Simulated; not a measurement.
Crystal: Mo2N.

```
CELL_PARAMETERS angstrom
1.44078 0.83184 5.00210
-1.44078 0.83184 5.00210
0.00000 -1.66367 5.00210
ATOMIC_POSITIONS crystal
Mo 0.75711 0.75711 0.75711
Mo 0.24289 0.24289 0.24289
N 0.00000 0.00000 0.00000
```

The cell comes from a database or a generator and needn't be the stable form of this composition.

Base run:

* Program: an electronic-structure code
* Functional: PBEsol
* Potentials or basis: all-electron LAPW, scalar-relativistic
* Cutoff: 311 eV (chosen from the basis error)
* Basis error allowed: 0.002 eV/atom
* k mesh: 11 × 11 × 11
* Occupations: fermi-dirac, width 0.05 eV
* Spin: no spin polarisation

Its results: pressure -7.0 GPa; largest force 0.280 eV/Å.

Task: The run is repeated on the same cell with these changes: functional from PBEsol to LDA. What comes out?

Result: Pressure -12.3 GPa; largest force 0.376 eV/Å.

LDA binds more tightly than PBEsol, so the same cell stands under less pressure.

Wall-clock times with 3 atoms in the input: PBEsol band structure, 33 s; LDA band structure, 34 s. They ran on 2 threads of Arm Neoverse V2. Each time covers all that its run computed. The hosts were shared, so the times are rough. The program was a development build.
